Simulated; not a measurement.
(010) slab cut from the bulk of SnS, Cmcm (No. 63); the slab's formula is SnS:

```
CELL_PARAMETERS angstrom
4.11816 0.00000 0.00000
0.00000 4.11907 0.00000
0.00000 0.00000 24.49614
ATOMIC_POSITIONS crystal
S 0.00000 0.25000 0.30617
Sn 0.50000 0.75000 0.31746
Sn 0.50000 0.25000 0.44128
S 0.00000 0.75000 0.45257
S 0.50000 0.25000 0.54743
Sn 0.00000 0.75000 0.55872
Sn 0.00000 0.25000 0.68254
S 0.50000 0.75000 0.69383
```

Theory: DFT PBE, scalar-relativistic, plane waves, PAW. Plane waves to 420 eV, a k mesh through Γ of 9×9×1 on the computed 8-atom cell and Gaussian smearing (0.05 eV); no spin polarisation. A dipole correction removes the field between periodic images along c.

(1) What forces act on the atoms?

## Answers

(1)
| atom | Fx (eV/Å) | Fy (eV/Å) | Fz (eV/Å) |
| --- | --- | --- | --- |
| S1 | 0.000 | 0.000 | -0.072 |
| Sn2 | 0.000 | 0.000 | 0.138 |
| Sn3 | 0.000 | 0.000 | -0.109 |
| S4 | 0.000 | 0.000 | -0.100 |
| S5 | 0.000 | 0.000 | 0.100 |
| Sn6 | 0.000 | 0.000 | 0.109 |
| Sn7 | 0.000 | 0.000 | -0.138 |
| S8 | 0.000 | 0.000 | 0.072 |

The reference crystal is a form of SnS, which isn't its usual structure.

Cost: 1 run of about 1 core-minutes, on Arm Neoverse V2 (shared hosts).